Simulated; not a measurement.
## MgPd: stiffness from a series of strains

```xyz
2
Lattice="3.1600 0.0000 0.0000 0.0000 3.1600 0.0000 0.0000 0.0000 3.1600" Properties=species:S:1:pos:R:3 pbc="T T T"
Mg    0.0000    0.0000    0.0000
Pd    1.5800    1.5800    1.5800
```

Atom numbers follow the list: Mg1, Pd2.

The cell is COD entry 1538006, as deposited and not checked against the literature; nothing was relaxed.

Spin polarisation is left out, and whether a magnetic state lies lower isn't shown here.

Computed with an electronic-structure code, DFT, PBEsol, all-electron LAPW, scalar-relativistic.

Settings: a Γ-centred 12×12×12 k mesh, Fermi–Dirac smearing of 0.03 eV, basis error target 1 meV/atom, no spin polarisation.

The strain is applied along the Cartesian axes of the cell as listed (the other components stay zero). Fractional coordinates are held (clamped ions).

σ is the change of stress from the unstrained cell, whose pressure is -1.80 GPa (positive in compression); in σ tension is positive, so slopes are stress–strain coefficients at that pressure. In a metal the k mesh adds noise.

Only quantities that a quadratic follows smoothly over the whole series are listed; rougher ones are left out.

```
εxx = εyy  σzz (GPa)  σxx (GPa)
  -0.0200      -3.84      -4.55
   0.0000       0.00       0.00
   0.0100       1.52       2.00
   0.0200       3.03       3.71
```

Q: Fit the series and read off the stiffness at zero strain.

A: Least-squares fits y = p0 + p1 x + p2 x² to the rows give σzz (GPa): p1 = 171, p2 = -920; σxx (GPa): p1 = 207, p2 = -1100. So 2 C12 = 171 GPa and C11 + C12 = 207 GPa.

Q: One run, at εxx = εyy = -0.0100, is withheld. Predict its row.

A: The fits give -1.84, -2.16; the run gave -1.72, -2.21.

Timing: 5 timed runs behind this (inputs of 2 atoms) took 13 to 23 s of wall time each (median 21 s), on one thread of Arm Neoverse V2. Launch command: `dft run input.yaml --threads 1 --pin off --max-ram 3072MiB --backend cpu --events-out ev --progress --plain --runs-dir out`. The hosts were shared with other jobs. The program was a development build.
